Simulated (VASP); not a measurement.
Crystal: TiAu.

```
Au Ti
1.0
     2.98648    0.00000    0.00000
    -1.49324    2.58636    0.00000
     0.00000    0.00000    4.55402
Au Ti
1 1
Cartesian
  0.0000 1.7242 2.2770
  0.0000 0.0000 0.0000
```

Measurements of this composition are mostly on another form, of space group No. 51.

```yaml
Program: VASP 6.6.1
Task: relaxation of cell and atoms
Functional: SCAN
Potentials_or_basis: VASP PAW PBE potentials, release 64 (Au, Ti_sv)
Cutoff: 600 eV
k_mesh: 10 × 10 × 6
Occupations: fermi-dirac, width 0.05 eV
Spin: no spin polarisation
```

At the start: pressure -6.2 GPa; volume 17.59 Å³/atom.

Where does the relaxation end?

Over 15 steps the energy falls by 53.7 meV/atom and the volume is 17.64 Å³/atom (+0.3 %); space group P-6m2 (No. 187, to 0.05 Å).

Step by step:
```tsv
step	energy change (eV)	largest force (eV/Å)	pressure (GPa)	volume (Å³)
1	0.0000	0.0000	-6.17	35.18
2	0.0026	0.0000	10.81	31.82
3	-0.0455	0.0000	1.46	33.41
4	-0.0454	0.0000	0.88	33.52
5	-0.0584	0.0000	0.96	33.68
6	-0.0829	0.0000	1.63	34.08
7	-0.0904	0.0000	4.27	34.61
8	-0.0957	0.0000	2.45	34.34
9	-0.1009	0.0000	3.22	34.49
10	-0.1071	0.0000	0.53	35.23
11	-0.1070	0.0000	0.14	35.34
12	-0.1071	0.0000	0.32	35.29
13	-0.1073	0.0000	0.24	35.28
14	-0.1075	0.0000	0.05	35.27
15	-0.1075	0.0000	0.00	35.29
```

Final structure:
```
Au Ti
1.0
     3.19694    0.00000    0.00000
    -1.59847    2.76863    0.00000
     0.00000    0.00000    3.98660
Au Ti
1 1
Direct
  0.33333 0.66667 0.50000
  0.00000 0.00000 0.00000
```

Caveat: the PAW data sets were made with another functional, which shifts forces and pressure a little.

Time and hardware: the SCAN cell relaxation behind this (2 atoms in its input) took 18 min (wall time) on one MPI rank of Intel Xeon Platinum 8375C (Ice Lake). Launch command: `mpirun -np 1 vasp_std > vasp.out`. The host was shared, so the time is rough.
